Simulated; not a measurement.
## Calculated coordination and ⁸⁵Rb quadrupole coupling for Rb2TaF7

Cell: a Materials Project structure (computed, not necessarily an observed phase), atoms as given.

```cif
data_Rb2TaF7
_symmetry_space_group_name_H-M 'Pmmn:1'
_symmetry_Int_Tables_number 59
_cell_length_a 5.8237
_cell_length_b 5.8890
_cell_length_c 10.4652
_cell_angle_alpha 90.000
_cell_angle_beta 90.000
_cell_angle_gamma 90.000
loop_
_atom_site_label
_atom_site_type_symbol
_atom_site_symmetry_multiplicity
_atom_site_Wyckoff_symbol
_atom_site_fract_x
_atom_site_fract_y
_atom_site_fract_z
Rb1 Rb 2 b 0.0000 0.5000 0.3624
Rb3 Rb 2 a 0.0000 0.0000 0.9944
Ta Ta 2 b 0.0000 0.5000 0.7561
F7 F 8 g 0.7560 0.2840 0.7982
F15 F 2 b 0.0000 0.5000 0.9492
F17 F 4 e 0.0000 0.2969 0.6075
```

One atom of each set is listed.

All values are calculated (DFT, r2SCAN, plane waves and PAW, scalar-relativistic, 500 eV cutoff, Γ-centred 4×4×2 k-points, Fermi–Dirac smearing 0.02 eV), not measured.

Q(⁸⁵Rb) = 276.0 mb.

Problem. Order the Rb environments from the weakest to the strongest quadrupole coupling.
A. Rb3: 12 F at 2.92–3.01 Å
B. Rb1: 6 F at 2.80–2.83 Å

Solution. A (3.07 MHz, η = 0.72), B (27.0 MHz, η = 0.11).

Like point charges on the first shell alone (each adding as 1/d³) would give the same order.

Without spin–orbit coupling (the program notes it for Rb) the gradients can shift by some per cent, and by up to a factor of two, as the program warns.

Run time: the run behind this (20 atoms in its input) needed 68 s on one thread of Intel Xeon Platinum 8559C (Emerald Rapids). Command: `dft run input.yaml --threads 1 --pin off --max-ram 2560MiB --backend cpu --events-out ev --progress --plain --runs-dir out`. The host was shared, and the program was a development build.
